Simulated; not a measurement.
Runs of the program on Al. It takes space group P6_3/mmc (No. 194, hexagonal). Conventional cell: a = 2.812 Å, b = 2.812 Å, c = 4.867 Å, α = 90.00°, β = 90.00°, γ = 120.00°. Around Al (site symmetry -6m2) lie 12 Al at 2.81 to 2.93 Å. This isn't the form of Al at room conditions, which is fcc.

```csv
task,level,potentials or basis,cutoff (eV),basis error allowed,pressure (GPa),V0 of scaled cells (Å³/atom),B0 (GPa)
band structure,r2SCAN,"all-electron LAPW, scalar-relativistic",138,0.001 eV/atom,-2.7,-,-
band structure,PBEsol,"all-electron LAPW, scalar-relativistic",138,0.001 eV/atom,-1.3,-,-
equation of state,PBEsol,"all-electron LAPW, scalar-relativistic",-,0.0005 eV/atom,-,16.38,80
equation of state,PBEsol,"all-electron LAPW, scalar-relativistic",-,0.001 eV/atom,-,16.38,80
equation of state,r2SCAN,"all-electron LAPW, scalar-relativistic",-,0.001 eV/atom,-,16.12,88
band structure,LDA,"all-electron LAPW, scalar-relativistic",139,0.001 eV/atom,-3.0,-,-
band structure,PBEsol,"all-electron LAPW, non-relativistic",138,0.001 eV/atom,-1.3,-,-
equation of state,LDA,"all-electron LAPW, scalar-relativistic",-,0.001 eV/atom,-,(a),(b)
```

Alike in all rows: no spin polarisation; cell as given; k mesh 11 × 11 × 6; smearing fermi-dirac 0.05 eV.

Q: Fill in the values left out.

A: (a) 16.01; (b) 81.

Caveats: the cell was scaled at fixed shape and fractional positions, which overstates the stiffness of a crystal with free parameters, most of all of layers and chains (some runs).

Not every run made on this cell is shown here.

Wall times with 2 atoms in the input: r2SCAN band structure, 5.9 s; LDA band structure, 6.5 s; PBEsol band structure (2 runs), 5.8 to 12 s each; PBEsol equation of state (2 runs), 28 s each; LDA equation of state, 30 s; r2SCAN equation of state, 36 s. They ran on one thread of various Arm Neoverse and Intel Xeon processors. This isn't a like-for-like benchmark. The hosts were shared, so the times are rough. The program was a development build.
